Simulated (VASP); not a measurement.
Wanted: the native input for a VASP 6.6.1 run.

```
Task                   : single point
Functional             : PBE
Potentials or basis    : VASP PAW PBE potentials, release 64 (Mo_sv, Se)
Cutoff                 : 520 eV
k mesh                 : 9 × 9 × 2
Occupations            : fermi-dirac, width 0.05 eV
Spin                   : no spin polarisation
Further INCAR settings : ALGO = Normal; EDIFF = 1e-07; NBANDS = 20
```

The structure of MoSe2 lies in POSCAR:

```
MoSe2
1.0
    3.3203649265      0.0000000000      0.0000000000
   -1.6601824633      2.8755203762      0.0000000000
    0.0000000000      0.0000000000     17.5912527600
Mo Se
1 2
Direct
    0.0000000000      0.0000000000      0.0000000000
    0.3333333333      0.6666666667      0.9059876900
    0.3333333333      0.6666666667      0.0940123100
```

One way to write it, as run:

INCAR

```
SYSTEM = MoSe2
PREC = Accurate
ENCUT = 520
EDIFF = 1E-7
ISMEAR = -1
SIGMA = 0.05
LREAL = .False.
LASPH = .True.
NELM = 100
ALGO = Normal
ISIF = 2
LWAVE = .False.
LCHARG = .True.
GGA = PE
LELF = .True.
LVHAR = .True.
NBANDS = 20
```

KPOINTS

```
Automatic mesh
0
Gamma
  9 9 2
  0 0 0
```

Potentials or basis: VASP PAW PBE potentials, release 64 (Mo_sv, Se).

Run with:

```console
$ cat potpaw_PBE.64/Mo_sv/POTCAR potpaw_PBE.64/Se/POTCAR > POTCAR
$ mpirun -np 1 vasp_std > vasp.out
```

It gave:

| Property | Result |
| --- | --- |
| Largest force | 0.280 eV/Å |
| Band gap on the k mesh | 1.43 eV, direct |

Run time: 4.7 min on 1 thread of Intel(R) Xeon(R) Platinum 8375C CPU @ 2.90GHz (Ice Lake) (shared host), peak memory 0.35 GiB.
